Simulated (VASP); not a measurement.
Here is a VASP 6.6.1 calculation.

File INCAR:

```
PREC = Accurate
ENCUT = 520
EDIFF = 1E-7
ISMEAR = 0
SIGMA = 0.02
LREAL = False
LASPH = True
NELM = 100
ALGO = Normal
ISIF = 2
LWAVE = False
LCHARG = True
METAGGA = R2SCAN
LMIXTAU = True
LELF = True
LVHAR = True
NBANDS = 26
```

KPOINTS

```
Automatic mesh
0
Gamma
  12 12 6
```

Contents of POSCAR:

```
GaAs
1.0
    3.9908800000      0.0000000000      0.0000000000
   -1.9954400000      3.4562000000      0.0000000000
    0.0000000000      0.0000000000      6.5797500000
Ga As
2 2
Direct
    0.3333300000      0.6666700000      0.0000100000
    0.6666700000      0.3333300000      0.5000100000
    0.3333300000      0.6666700000      0.3739900000
    0.6666700000      0.3333300000      0.8739900000
```

Potentials or basis: VASP PAW PBE potentials, release 64 (Ga_d, As).

Command:

```console
$ cat potpaw_PBE.64/Ga_d/POTCAR potpaw_PBE.64/As/POTCAR > POTCAR
$ mpirun -np 1 vasp_std > vasp.out
```

(1) What does it give for the largest force?

(2) What does it give for the band gap on the k mesh?

(3) Estimate the pressure.

## Answers

(1) 0.005 eV/Å.

(2) 0.97 eV, direct.

(3) 0.3 GPa.

Caveat: the PAW data sets were made with another functional, which shifts forces and pressure a little.

Time and hardware: the r2SCAN single point behind this (4 atoms in its input) took 22 min of wall time on one MPI rank of AMD EPYC 9R45 (Zen 5). The host was shared with other jobs, which can slow a run.
